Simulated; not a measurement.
## YMg (Pm-3m)

Method: DFT PBE, scalar-relativistic, plane waves, PAW.

Settings: cutoff 420 eV, Γ-centred mesh 12×12×12 on the computed 2-atom cell, Gaussian smearing of 0.10 eV; no spin polarisation.

The structure is relaxed at this level of theory with its symmetry kept. Whether it is the stable form of this composition wasn't checked.

```cif
data_structure
_symmetry_space_group_name_H-M 'Pm-3m'
_symmetry_Int_Tables_number 221
_cell_length_a 3.8031
_cell_length_b 3.8031
_cell_length_c 3.8031
_cell_angle_alpha 90.000
_cell_angle_beta 90.000
_cell_angle_gamma 90.000
_cell_volume 55.01
loop_
_atom_site_label
_atom_site_type_symbol
_atom_site_symmetry_multiplicity
_atom_site_Wyckoff_symbol
_atom_site_fract_x
_atom_site_fract_y
_atom_site_fract_z
_atom_site_occupancy
Y1 Y 1 b 0.50000 0.50000 0.50000 1
Mg1 Mg 1 a 0.00000 0.00000 0.00000 1
```

```
Space group                                                       : Pm-3m (No. 221)
Volume per atom                                                   : 185.6 bohr³
Formation energy from the elements' standard states (uncorrected) : -0.109 eV/atom
Kohn–Sham band gap                                                : none (metal)
Density of states at the Fermi level                              : 3.13 states/eV per cell
Löwdin character within 0.5 eV of the Fermi level                 : Y 4d 78 %, unprojected 20 %
Bader charges (e)                                                 : Y (1 in the cell) 0.75, Mg (1 in the cell) -0.75
```

Cost: 1 run of about 0.3 core-minutes, on Arm Neoverse V1 (shared hosts).